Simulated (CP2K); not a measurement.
# HfS2 in CP2K: the effect of functional

Crystal: HfS2.

```xyz
3
Lattice="3.6397 0.0000 0.0000 -1.8198 3.1520 0.0000 0.0000 0.0000 6.0556" Properties=species:S:1:pos:R:3 pbc="T T T"
Hf    0.0000    0.0000    0.0000
S     0.0000    2.1014    1.4294
S     1.8198    1.0507    4.6262
```

The cell is a database's computed one.

Alike in all runs:

```yaml
Program: CP2K 2026.2
Task: single point
Potentials_or_basis: POTENTIAL_UZH Hf GTH-PBE-q12, S GTH-PBE-q6; TZVP-MOLOPT-PBE-GTH basis
Density_cutoff: 9184 eV
k_mesh: 8 × 8 × 5
Occupations: fermi-dirac, width 0.05 eV
Spin: no spin polarisation
```

```csv
functional,gap on the mesh (eV),pressure (GPa)
LDA,1.11,-3.1
PBEsol,1.18,-1.7
AM05,1.19,-1.3
OLYP,1.40,1.1
PW91,?,?
TPSS,1.37,1.0
```

Question: What does the run with functional PW91 give?

Answer: gap on the mesh 1.27 eV; pressure 0.7 GPa.

Caveats: the potentials were made for another functional, which shifts forces and pressure; spin-orbit coupling is left out, which moves the levels of the heavy elements; an odd mesh through Γ misses points on the zone boundary, where band edges often lie; the basis of atomic orbitals isn't converged, which shifts pressures, moduli and gaps; this functional lacks dispersion, which binds the layers, so the pressure and a relaxed spacing across them are unreliable (some runs).

Runs at the PBE level aren't shown here.

Wall time of the runs with 3 atoms in the input: PW91 single point, 34 s; LDA single point, 34 s; PBEsol single point, 35 s; AM05 single point, 36 s; OLYP single point, 38 s; TPSS single point, 83 s. They ran on one thread of Arm Neoverse V1. Launch command: `OMP_NUM_THREADS=1 cp2k.psmp -i hfs2_scf.inp -o hfs2_scf.out`. This isn't a like-for-like benchmark. The hosts were shared with other jobs.
